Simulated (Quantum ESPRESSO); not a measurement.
# Ag (Fm-3m) in Quantum ESPRESSO: further runs

Runs on Ag. Level: LDA. Tasks: single point, equation of state.

Program: Quantum ESPRESSO 7.5. These are calculated values, not measurements. Logs are shortened: lines on timing, memory, paths and dates and some standing lists are left out, and cuts for length are marked.

### Step 1. The crystal as given

The structure is cubic, space group Fm-3m (No. 225). Conventional cell: a = 4.085 Å, b = 4.085 Å, c = 4.085 Å, α = 90.00°, β = 90.00°, γ = 90.00°. Ag (site symmetry m-3m) has 12 Ag at 2.89 Å as nearest neighbours.

### Step 2. Single point, LDA, 16.03 Å³/atom

Contents of pw.in:

```
&CONTROL
  calculation = 'scf'
  prefix = 'pwscf'
  outdir = './tmp'
  pseudo_dir = './pseudo'
  tprnfor = .true.
  tstress = .true.
  disk_io = 'nowf'
/
&SYSTEM
  ibrav = 0
  nat = 1
  ntyp = 1
  ecutwfc = 86
  nbnd = 16
  occupations = 'smearing'
  smearing = 'fd'
  degauss = 0.00367493
/
&ELECTRONS
  conv_thr = 2d-10
  electron_maxstep = 120
  mixing_beta = 0.5
/
ATOMIC_SPECIES
Ag   107.8682 Ag.upf
CELL_PARAMETERS angstrom
   0.0000000000    2.0010495236    2.0010495236
   2.0010495236    0.0000000000    2.0010495236
   2.0010495236    2.0010495236    0.0000000000
ATOMIC_POSITIONS crystal
Ag     0.0000000000    0.0000000000    0.0000000000
K_POINTS automatic
11 11 11 0 0 0
```

Potentials or basis: PseudoDojo 0.4.1 SR LDA stringent.

Command:

```sh
> OMP_NUM_THREADS=1 pw.x -in pw.in > pw.out
```

pw.out:

```text
This program is part of the open-source Quantum ESPRESSO suite
     for quantum simulation of materials; please cite
         "P. Giannozzi et al., J. Phys.:Condens. Matter 21 395502 (2009);
         "P. Giannozzi et al., J. Phys.:Condens. Matter 29 465901 (2017);
         "P. Giannozzi et al., J. Chem. Phys. 152 154105 (2020);
     in publications or presentations arising from this work. More details at

     Message from routine setup:
     using ibrav=0 with symmetry is DISCOURAGED, use correct ibrav instead

     G-vector sticks info
     --------------------
     sticks:   dense  smooth     PW     G-vecs:    dense   smooth      PW
     Sum         673     673    211                11575    11575    2085

     Using Slab Decomposition

     bravais-lattice index     =            0
     lattice parameter (alat)  =       5.3478  a.u.
     unit-cell volume          =     108.1434 (a.u.)^3
     number of atoms/cell      =            1
     number of atomic types    =            1
     number of electrons       =        19.00
     number of Kohn-Sham states=           16
     kinetic-energy cutoff     =      86.0000  Ry
     charge density cutoff     =     344.0000  Ry
     scf convergence threshold =      2.0E-10
     mixing beta               =       0.5000
     number of iterations used =            8  plain     mixing
     Exchange-correlation= SLA  PW   NOGX NOGC
                           (   1   4   0   0   0   0   0)

     celldm(1)=   5.347757  celldm(2)=   0.000000  celldm(3)=   0.000000
     celldm(4)=   0.000000  celldm(5)=   0.000000  celldm(6)=   0.000000

     crystal axes: (cart. coord. in units of alat)
               a(1) = (   0.000000   0.707107   0.707107 )
               a(2) = (   0.707107   0.000000   0.707107 )
               a(3) = (   0.707107   0.707107   0.000000 )

     reciprocal axes: (cart. coord. in units 2 pi/alat)
               b(1) = ( -0.707107  0.707107  0.707107 )
               b(2) = (  0.707107 -0.707107  0.707107 )
               b(3) = (  0.707107  0.707107 -0.707107 )

     PseudoPot. # 1 for Ag read from file:
     Ag.upf
     Pseudo is Norm-conserving + core correction, Zval = 19.0
     Generated using ONCVPSP code by D. R. Hamann
     Using radial grid of 1484 points,  6 beta functions with:
                l(1) =   0
                l(2) =   0
                l(3) =   1
                l(4) =   1
                l(5) =   2
                l(6) =   2

     atomic species   valence    mass     pseudopotential
     Ag               19.00   107.86820     Ag( 1.00)

     48 Sym. Ops., with inversion, found

   Cartesian axes

     site n.     atom                  positions (alat units)
         1        Ag     tau(   1) = (   0.0000000   0.0000000   0.0000000  )

     number of k points=    56  Fermi-Dirac smearing, width (Ry)=  0.0037
                       cart. coord. in units 2pi/alat
        k(    1) = (   0.0000000   0.0000000   0.0000000), wk =   0.0015026
        k(    2) = (   0.0642824   0.0642824  -0.0642824), wk =   0.0120210
        k(    3) = (   0.1285649   0.1285649  -0.1285649), wk =   0.0120210
        k(    4) = (   0.1928473   0.1928473  -0.1928473), wk =   0.0120210
        k(    5) = (   0.2571297   0.2571297  -0.2571297), wk =   0.0120210
        k(    6) = (   0.3214122   0.3214122  -0.3214122), wk =   0.0120210
[... 48 lines left out ...]
        k(   55) = (  -0.0642824  -0.4499770   0.7071068), wk =   0.0360631
        k(   56) = (   0.0000000  -0.3856946   0.6428243), wk =   0.0360631

     Dense  grid:    11575 G-vectors     FFT dimensions: (  32,  32,  32)

     Initial potential from superposition of free atoms

     starting charge      18.9997, renormalised to      19.0000
     Starting wfcs are   10 randomized atomic wfcs +    6 random wfcs

     Self-consistent Calculation

     iteration #  1     ecut=    86.00 Ry     beta= 0.50
     Davidson diagonalization with overlap
     ethr =  1.00E-02,  avg # of iterations =  4.7

     Threshold (ethr) on eigenvalues was too large:
     Diagonalizing with lowered threshold

     Davidson diagonalization with overlap
     ethr =  3.99E-04,  avg # of iterations =  1.3

     total energy              =    -309.95070348 Ry
     estimated scf accuracy    <       0.07574694 Ry

     iteration #  2     ecut=    86.00 Ry     beta= 0.50
     Davidson diagonalization with overlap
     ethr =  3.99E-04,  avg # of iterations =  2.0
[... 36 lines left out ...]
     total energy              =    -309.97418379 Ry
     estimated scf accuracy    <          1.1E-09 Ry

     iteration #  8     ecut=    86.00 Ry     beta= 0.50
     Davidson diagonalization with overlap
     ethr =  5.84E-12,  avg # of iterations =  2.0

     End of self-consistent calculation

          k = 0.0000 0.0000 0.0000 (  1459 PWs)   bands (ev):

   -73.4391 -36.8783 -36.8783 -36.8783  10.1521  13.4929  13.4929  13.4929
    14.6730  14.6730  34.8389  38.6593  38.6593  38.6593  43.7251  44.8259

          k = 0.0643 0.0643-0.0643 (  1441 PWs)   bands (ev):

   -73.4372 -36.8953 -36.8809 -36.8809  10.4217  13.4285  13.5697  13.5697
    14.6448  14.6448  34.8536  36.8270  38.7897  38.7897  43.3187  44.4905

          k = 0.1286 0.1286-0.1286 (  1435 PWs)   bands (ev):
[... 96 lines left out ...]
   -73.4135 -37.0594 -36.9553 -36.9151  12.3107  13.2044  13.9556  14.1537
    15.1851  18.9432  24.2587  30.8939  35.5566  35.9865  43.1301  44.0255

          k =-0.0643-0.3214 0.3214 (  1455 PWs)   bands (ev):

   -73.4176 -37.0302 -36.9483 -36.9048  12.4947  13.2820  13.7157  14.0417
    14.6835  17.1553  27.5249  30.7775  36.3325  38.0666  41.3008  43.9959

          k = 0.0000-0.2571 0.2571 (  1442 PWs)   bands (ev):

   -73.4232 -36.9945 -36.9292 -36.8948  12.3380  13.0307  13.7148  14.1852
    14.2247  15.8799  30.8612  31.3372  37.6701  39.4810  40.3567  44.0710

          k = 0.3857 0.0000-0.0000 (  1451 PWs)   bands (ev):

   -73.4210 -36.9948 -36.9247 -36.9247  12.1547  12.4762  14.6360  14.6360
    14.8124  15.1553  33.0151  33.0151  33.8429  35.8554  37.2285  47.1371

          k = 0.4500 0.0643-0.0643 (  1453 PWs)   bands (ev):
[... 36 lines left out ...]
   -73.4081 -37.0597 -36.9820 -36.9490  11.9666  12.2733  14.7220  15.0855
    15.6536  21.0571  25.7754  26.7976  30.7844  36.1258  40.8879  47.3486

          k =-0.0000-0.5143 0.5143 (  1468 PWs)   bands (ev):

   -73.4083 -37.0394 -37.0091 -36.9404  12.1997  12.7236  14.1102  14.8292
    15.4242  23.3245  23.3421  26.0869  32.0522  35.9103  44.3500  46.3686

          k = 0.6428-0.0000 0.0000 (  1460 PWs)   bands (ev):

   -73.4080 -37.0756 -36.9577 -36.9577  11.6816  11.8376  15.5220  15.7412
    15.7412  19.4068  26.3483  29.5693  29.5693  36.3737  36.5131  49.0343

          k =-0.0000-0.6428 0.6428 (  1456 PWs)   bands (ev):

   -73.4074 -37.0747 -36.9666 -36.9570  11.7359  11.9068  15.4369  15.4734
    15.7620  20.4767  25.6693  28.2194  29.7239  36.3637  37.9009  48.4556

          k = 0.2571 0.1286 0.0000 (  1453 PWs)   bands (ev):

   -73.4280 -36.9594 -36.9094 -36.8944  11.7202  13.0029  13.8027  14.0374
    14.4300  15.0887  33.1349  33.4188  37.6343  37.7898  41.7776  43.1782

          k = 0.3214 0.1928-0.0643 (  1442 PWs)   bands (ev):

   -73.4221 -37.0037 -36.9256 -36.9024  12.2737  13.1163  13.5860  14.1255
    14.7535  15.8541  29.6684  32.7554  36.1525  38.4577  41.6044  43.1571

          k = 0.3857 0.2571-0.1286 (  1454 PWs)   bands (ev):
[... 26 lines left out ...]
   -73.4107 -37.0555 -36.9763 -36.9302  12.4991  12.9530  13.8026  14.2889
    15.4422  21.1688  22.9524  29.7878  32.0592  37.4214  42.8796  46.8357

          k =-0.0643-0.3214 0.4500 (  1460 PWs)   bands (ev):

   -73.4127 -37.0430 -36.9742 -36.9217  12.6876  13.0462  13.4834  14.3801
    15.1173  19.0787  25.7870  29.1965  33.2888  38.1844  41.8422  46.1481

          k = 0.0000-0.2571 0.3857 (  1456 PWs)   bands (ev):

   -73.4170 -37.0244 -36.9550 -36.9109  12.8861  12.8940  13.3134  14.5288
    14.6508  17.2380  29.0716  29.3178  34.7274  39.6386  40.1391  45.0451

          k = 0.5143 0.1286 0.0000 (  1451 PWs)   bands (ev):

   -73.4124 -37.0451 -36.9545 -36.9423  12.1644  12.2258  14.4557  15.2831
    15.3103  17.8469  29.4339  29.7242  30.2030  37.3993  38.3909  46.7989

          k =-0.1286-0.5143 0.6428 (  1459 PWs)   bands (ev):

   -73.4095 -37.0524 -36.9753 -36.9473  12.1790  12.4208  14.2041  15.0174
    15.5971  20.0368  26.4712  28.4276  29.7854  37.5717  40.9739  45.8083

          k =-0.0643-0.4500 0.5785 (  1457 PWs)   bands (ev):

   -73.4085 -37.0419 -37.0009 -36.9441  12.3349  12.7658  13.8485  14.7334
    15.5547  22.6318  23.6750  27.1374  30.5541  37.5723  43.9587  45.0664

          k = 0.0000-0.3857 0.5143 (  1469 PWs)   bands (ev):

   -73.4097 -37.0289 -37.0104 -36.9340  12.6233  13.1036  13.3774  14.5692
    15.2914  21.1844  25.3361  26.6276  31.8336  37.8459  43.1249  47.6188

          k =-0.0643-0.5785 0.7071 (  1462 PWs)   bands (ev):

   -73.4080 -37.0672 -36.9673 -36.9576  11.8812  12.0180  15.0108  15.3716
    15.7407  20.3230  26.3991  28.6012  28.6942  37.3991  38.2750  47.6068

          k =-0.0000-0.5143 0.6428 (  1455 PWs)   bands (ev):
[... 11 lines left out ...]
   -73.4090 -37.0387 -36.9978 -36.9445  12.6502  12.8816  13.3882  14.6435
    15.5393  21.7276  24.5338  28.0992  29.4249  39.6718  41.8994  46.0489

          k =-0.0643-0.4500 0.7071 (  1462 PWs)   bands (ev):

   -73.4078 -37.0445 -36.9928 -36.9571  12.3372  12.5525  13.8843  14.8850
    15.7389  22.1255  26.4652  26.5386  27.6846  39.7412  41.6431  44.5690

          k = 0.0000-0.3857 0.6428 (  1454 PWs)   bands (ev):

   -73.4076 -37.0261 -37.0146 -36.9559  12.4857  12.9429  13.4125  14.6835
    15.7361  24.0486  24.2196  26.1525  28.0930  40.3595  42.7839  44.5065

     the Fermi energy is    18.6564 ev

!    total energy              =    -309.97418379 Ry
     estimated scf accuracy    <          5.9E-11 Ry
     smearing contrib. (-TS)   =      -0.00014912 Ry
     internal energy E=F+TS    =    -309.97403467 Ry

     The total energy is F=E-TS. E is the sum of the following terms:
     one-electron contribution =    -113.05878008 Ry
     hartree contribution      =      68.01514228 Ry
     xc contribution           =     -46.08028269 Ry
     ewald contribution        =    -218.85011418 Ry

     convergence has been achieved in   8 iterations

     Forces acting on atoms (cartesian axes, Ry/au):

     atom    1 type  1   force =     0.00000000    0.00000000    0.00000000

     Total force =     0.000000     Total SCF correction =     0.000000

     Computing stress (Cartesian axis) and pressure

          total   stress  (Ry/bohr**3)                   (kbar)     P=       -3.89
  -0.00002648   0.00000000   0.00000000           -3.89        0.00        0.00
   0.00000000  -0.00002648   0.00000000            0.00       -3.89        0.00
   0.00000000   0.00000000  -0.00002648            0.00        0.00       -3.89

=------------------------------------------------------------------------------=
   JOB DONE.
=------------------------------------------------------------------------------=
```

Run time: 9.1 s. Hardware: 1 thread of Arm Neoverse V2, shared host; peak memory 0.05 GiB.

Results:

| Quantity | Value |
| --- | --- |
| Free energy | -4217.4136 eV |
| Pressure | -0.4 GPa |
| Band gap on the k mesh | none (metal or under the smearing width) |

### Step 3. Single point, LDA, 16.37 Å³/atom

Changes to pw.in since step 2:

```diff
@@ -27,5 +27,5 @@
 CELL_PARAMETERS angstrom
-   0.0000000000    2.0010495236    2.0010495236
-   2.0010495236    0.0000000000    2.0010495236
-   2.0010495236    2.0010495236    0.0000000000
+   0.0000000000    2.0151418859    2.0151418859
+   2.0151418859    0.0000000000    2.0151418859
+   2.0151418859    2.0151418859    0.0000000000
 ATOMIC_POSITIONS crystal
```

Potentials or basis: PseudoDojo 0.4.1 SR LDA stringent.

Command:

```sh
> OMP_NUM_THREADS=1 pw.x -in pw.in > pw.out
```

Run time: 9.2 s. Hardware: 1 thread of Arm Neoverse V2, shared host; peak memory 0.05 GiB.

The run converged. Its results:

* Free energy: -4217.4099 eV
* Pressure: -3.1 GPa
* Band gap on the k mesh: none (metal or under the smearing width)

### Step 4. Single point, LDA, 16.71 Å³/atom

Changes to pw.in since step 3:

```diff
@@ -27,5 +27,5 @@
 CELL_PARAMETERS angstrom
-   0.0000000000    2.0151418859    2.0151418859
-   2.0151418859    0.0000000000    2.0151418859
-   2.0151418859    2.0151418859    0.0000000000
+   0.0000000000    2.0290398554    2.0290398554
+   2.0290398554    0.0000000000    2.0290398554
+   2.0290398554    2.0290398554    0.0000000000
 ATOMIC_POSITIONS crystal
```

Command:

```sh
> OMP_NUM_THREADS=1 pw.x -in pw.in > pw.out
```

It took 16 s on 1 thread of Arm Neoverse V2, shared host; peak memory 0.05 GiB.

Results (log left out):

* Free energy: -4217.4006 eV
* Pressure: -5.5 GPa
* Band gap on the k mesh: none (metal or under the smearing width)

### Step 5. Single point, LDA, 17.05 Å³/atom

Changes to pw.in since step 4:

```diff
@@ -27,5 +27,5 @@
 CELL_PARAMETERS angstrom
-   0.0000000000    2.0290398554    2.0290398554
-   2.0290398554    0.0000000000    2.0290398554
-   2.0290398554    2.0290398554    0.0000000000
+   0.0000000000    2.0427500000    2.0427500000
+   2.0427500000    0.0000000000    2.0427500000
+   2.0427500000    2.0427500000    0.0000000000
 ATOMIC_POSITIONS crystal
```

Command:

```sh
> OMP_NUM_THREADS=1 pw.x -in pw.in > pw.out
```

Wall time 17 s (1 thread of Arm Neoverse V2, shared host); peak memory 0.05 GiB.

The run converged. Its results:

```yaml
Free_energy: -4217.3867 eV
Pressure: -7.6 GPa
Band_gap_on_the_k_mesh: none (metal or under the smearing width)
```

### Step 6. Single point, LDA, 17.39 Å³/atom

Changes to pw.in since step 5:

```diff
@@ -27,5 +27,5 @@
 CELL_PARAMETERS angstrom
-   0.0000000000    2.0427500000    2.0427500000
-   2.0427500000    0.0000000000    2.0427500000
-   2.0427500000    2.0427500000    0.0000000000
+   0.0000000000    2.0562785400    2.0562785400
+   2.0562785400    0.0000000000    2.0562785400
+   2.0562785400    2.0562785400    0.0000000000
 ATOMIC_POSITIONS crystal
```

Potentials or basis: PseudoDojo 0.4.1 SR LDA stringent.

Command:

```sh
> OMP_NUM_THREADS=1 pw.x -in pw.in > pw.out
```

It took 17 s on 1 thread of Arm Neoverse V2, shared host; peak memory 0.05 GiB.

The run converged. Its results:

```
Free energy            : -4217.3687 eV
Pressure               : -9.3 GPa
Band gap on the k mesh : none (metal or under the smearing width)
```

### Step 7. Single point, LDA, 17.73 Å³/atom

Changes to pw.in since step 6:

```diff
@@ -27,5 +27,5 @@
 CELL_PARAMETERS angstrom
-   0.0000000000    2.0562785400    2.0562785400
-   2.0562785400    0.0000000000    2.0562785400
-   2.0562785400    2.0562785400    0.0000000000
+   0.0000000000    2.0696313722    2.0696313722
+   2.0696313722    0.0000000000    2.0696313722
+   2.0696313722    2.0696313722    0.0000000000
 ATOMIC_POSITIONS crystal
```

Command:

```sh
> OMP_NUM_THREADS=1 pw.x -in pw.in > pw.out
```

Run time: 17 s. Hardware: 1 thread of Arm Neoverse V2, shared host; peak memory 0.06 GiB.

The run converged. Its results:

```yaml
Free_energy: -4217.3473 eV
Pressure: -10.8 GPa
Band_gap_on_the_k_mesh: none (metal or under the smearing width)
```

### Step 8. Single point, LDA, 18.07 Å³/atom

Changes to pw.in since step 7:

```diff
@@ -27,5 +27,5 @@
 CELL_PARAMETERS angstrom
-   0.0000000000    2.0696313722    2.0696313722
-   2.0696313722    0.0000000000    2.0696313722
-   2.0696313722    2.0696313722    0.0000000000
+   0.0000000000    2.0828140930    2.0828140930
+   2.0828140930    0.0000000000    2.0828140930
+   2.0828140930    2.0828140930    0.0000000000
 ATOMIC_POSITIONS crystal
```

Command:

```sh
> OMP_NUM_THREADS=1 pw.x -in pw.in > pw.out
```

Wall time 17 s (1 thread of Arm Neoverse V2, shared host); peak memory 0.06 GiB.

It converged, with:

```
Free energy            : -4217.3229 eV
Pressure               : -12.1 GPa
Band gap on the k mesh : none (metal or under the smearing width)
```

### Step 9. Equation of state, LDA

Potentials or basis: PseudoDojo 0.4.1 SR LDA stringent.

This step only gathers the single runs of the series.

Results:

- Equilibrium volume: 15.99 Å³/atom (rough: see the caveat)
- Bulk modulus: 142 GPa (rough)

Energy against volume, from the lowest point:
```
volume (Å³/atom)  energy (meV/atom)
          16.025               0.00
          16.366               3.76
          16.707              12.99
          17.048              26.92
          17.389              44.90
          17.730              66.32
          18.071              90.68
```

Caveat: the minimum lies near or beyond the end of the volumes run.
